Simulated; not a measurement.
# Property card for Sr3AsN

All numbers below come from DFT r2SCAN, scalar-relativistic, plane waves, PAW.

Settings: cutoff 500 eV, Γ-centred mesh 6×6×6 on the computed 5-atom cell, Gaussian smearing of 0.02 eV; no spin polarisation.

The structure is relaxed at this level of theory with its symmetry kept. Whether it is the stable form of this composition wasn't checked.

Symmetry: Pm-3m, No. 221, cubic system. The conventional cell has a = 5.086 Å, b = 5.086 Å, c = 5.086 Å, α = 90.00°, β = 90.00°, γ = 90.00°. Sr (site symmetry 4/mmm) is surrounded by 2 N at 2.54 Å. As (site symmetry m-3m) is surrounded by 12 Sr at 3.60 Å. N (site symmetry m-3m) is surrounded by 6 Sr at 2.54 Å.

```
Volume per atom                                                                                                                             : 26.32 Å³
Formation energy from the elements' standard states (uncorrected)                                                                           : -1.075 eV/atom
Generalised Kohn–Sham band gap                                                                                                              : 0.80 eV, direct at Γ
Löwdin character of the top 1 eV of the valence band                                                                                        : N 2p 79 %, unprojected 11 %
Electron masses at the edge by Cartesian direction of the standard setting (m_e; degenerate bands sorted by energy; no spin-orbit coupling) : x: 0.66, 0.19; y: 0.66, 0.19; z: 0.66, 0.19
Hole masses at the edge by Cartesian direction of the standard setting (m_e; degenerate bands sorted by energy; no spin-orbit coupling)     : x: 0.59, 0.59, 0.15; y: 0.59, 0.59, 0.15; z: 0.59, 0.59, 0.15
Bulk modulus                                                                                                                                : 52 GPa
Its pressure derivative                                                                                                                     : 4.2
Bader charges (e)                                                                                                                           : Sr (3 in the cell) 1.38, As (1 in the cell) -2.10, N (1 in the cell) -2.04
```

Time and hardware: 11 of the runs behind this took 4.7 to 47 s of wall time each (median 6.9 s), on one thread (processor not recorded). Among them: r2SCAN single point (5 runs), 4.7 to 29 s each; r2SCAN cell relaxation, 17 s. The times give a sense of scale, and aren't a controlled comparison. The program was a development build.
